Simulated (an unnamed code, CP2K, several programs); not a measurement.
Energy against volume for Ta3O7F (Cmmm) from a database of computed structures, at fixed shape and fractional coordinates, computed by several methods (PBE and r2SCAN, where shown, with plane waves in the unnamed code); the cell shown is that of r2SCAN. With free coordinates or axes held, a curve is too stiff, and on another method's shape its minimum isn't the method's own volume. It is orthorhombic, Cmmm (No. 65); a = 6.442 Å, b = 10.710 Å, c = 3.843 Å in the conventional setting, 12.05 Å³ an atom. Around Ta lie 6 O at 1.92–1.99 Å; around Ta lie 6 O at 1.93–2.07 Å and 1 F at 2.12 Å; around O lie 3 Ta at 1.99–2.07 Å; around O lie 2 Ta at 1.92 Å; around O lie 2 Ta at 1.93 Å; around F lie 2 Ta at 2.12 Å. Calculated for a static, non-magnetic cell. Energies count from each curve's lowest point; fits are third-order Birch-Murnaghan.

```
CELL_PARAMETERS angstrom
3.22122 -5.35495 0.00000
3.22122 5.35495 0.00000
0.00000 0.00000 3.84295
ATOMIC_POSITIONS crystal
Ta 0.00000 0.00000 0.00000
Ta 0.69800 0.30200 0.00000
Ta 0.30200 0.69800 0.00000
O 0.33759 0.04505 0.00000
O 0.04505 0.33759 0.00000
O 0.00000 0.00000 0.50000
O 0.68528 0.31472 0.50000
O 0.31472 0.68528 0.50000
O 0.66241 0.95495 0.00000
O 0.95495 0.66241 0.00000
F 0.50000 0.50000 0.00000
```

Task: PBE/SZV (CP2K), on the shape of the cell shown, gives
```tsv
V (Å³/atom)	E (meV/atom)
10.606	268.97
11.329	84.84
12.053	4.85
12.776	0.00
13.499	49.56
```
What equilibrium volume and bulk modulus follow?

Result: V₀ = 12.46 Å³ an atom and B₀ = 237 GPa.

r2SCAN, on the shape of its own relaxed cell:
```
V (Å³/atom)  E (meV/atom)
     11.329         40.60
     11.691          9.62
     12.053          0.00
     12.414          8.58
     12.776         32.70
```
V₀ = 12.05 Å³ an atom and B₀ = 268 GPa.

Task: PBE/DZVP (CP2K), on the shape of the cell shown, gives
```csv
V (Å³/atom),E (meV/atom)
10.606,181.69
11.329,43.48
12.053,0.00
12.776,25.30
13.499,100.69
```
What equilibrium volume and bulk modulus follow?

Result: V₀ = 12.11 Å³ an atom and B₀ = 246 GPa.

light PBE (260 eV and a coarse mesh), on the shape of the cell shown:
```
V (Å³/atom)  E (meV/atom)
     11.088        113.18
     11.570         57.00
     12.053          0.43
     12.535          0.00
     13.017         36.88
     13.499        103.09
```
The points scatter about the fit by more than 0.3 meV an atom, since at so low a cutoff the number of plane waves jumps with the volume, so no fit is quoted.

PBE, on the shape of its own relaxed cell:
```
V (Å³/atom)  E (meV/atom)
     11.603         37.88
     11.974          8.96
     12.344          0.00
     12.714          8.01
     13.085         30.45
```
V₀ = 12.34 Å³ an atom and B₀ = 244 GPa.

Wall time of the runs with 11 atoms in the input, where recorded: PBE single point in the unnamed code (11 runs), 1.2 to 7.6 s each; r2SCAN single point in the unnamed code (5 runs), 14 to 18 s each. They ran on 2 threads of Arm Neoverse V1. Each time covers all that its run computed. The hosts were shared, and the unnamed code was a development build.
